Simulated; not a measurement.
A series in volume scale on Hf

All results are calculated. Periodic Kohn-Sham DFT of a crystal at fixed atoms, scaled to volume_scale times the given cell; pressure positive in compression, energy less spherical unpolarised free atoms, largest_vzz the field gradient of largest size among the nuclei.

The cell before it is scaled or strained (space group Im-3m, No. 229):
```
Hf
1.0
     -1.8050     1.8050     1.8050
      1.8050    -1.8050     1.8050
      1.8050     1.8050    -1.8050
Hf
1
Direct
  0.00000 0.00000 0.00000
```

Settings of every row: method all-electron PAW; functional PBE; relativity scalar; k mesh 14x14x14; filling fermi-dirac; smearing width 0.05 eV; nucleus gaussian.

Atom start moment: 0 on all atoms.

Limits: no spin-orbit coupling on heavy atoms.

| row | volume scale | V (Å³/atom) | pressure (GPa) |
| --- | --- | --- | --- |
| 1 | 0.94 | 22.112 | 0.795 |
| 2 | 0.9405 | 22.123 | 0.741 |
| 3 | 0.96 | 22.582 | ? |
| 4 | 0.98 | 23.052 | -3.147 |
| 5 | 0.99 | 23.288 | -4.032 |
| 6 | 1 | 23.523 | -4.881 |
| 7 | 1.01 | 23.758 | -5.696 |
| 8 | 1.02 | 23.993 | -6.478 |
| 9 | 1.04 | 24.464 | -7.945 |
| 10 | 1.06 | 24.934 | -9.284 |

Question: what pressure should row 3 give?

Worked fit of pressure. Take u = (V_r/V)^(2/3) − 1 with V_r = 23.523 Å³ an atom, which is twice the finite (Eulerian) strain; such expansions in the strain, on which the Birch-Murnaghan equation of state is built, carry the rest volume and the bulk modulus. The shown rows have u = 0.0421, 0.04176, 0.01358, 0.00672, 0, -0.00661, -0.0131, -0.02581, -0.03809. Least squares give pressure = −4.8831 + 124.722 × u + 239.78 × u² GPa; a straight line predicts inner rows, each left out in turn, worse (root mean square 0.17 against 0.003 GPa). The rows lie off it by 0.002, -0.002, -0.002, 0.002, 0.002, 0.001, -0.002, -0.003, 0.002. The pressure vanishes at u = 0.0366, or V = 22.29 Å³ an atom, and there the bulk modulus at fixed shape and fractions is B = −V dP/dV = (2/3)(1 + u) dP/du = 98.3 GPa. The withheld row has u = 0.02759, so the fit gives −4.8831 + 124.722 × (0.02759) + 239.78 × (0.02759)² = -1.259 GPa.

The calculation gave -1.262 GPa. The fit lies 0.003 GPa (0.03 % of the column's range) above it; its largest miss of a shown row is 0.003 GPa.

Timing: 10 timed runs behind this needed 5.3 to 7.6 s of wall time each (median 5.6 s), on one thread of Intel Xeon 6975P-C (Granite Rapids). Launch command: `dft run input.yaml --threads 1 --pin off --max-ram 3072MiB --backend cpu --events-out ev --progress --plain --runs-dir out`. The hosts were shared, and the program was a development build.
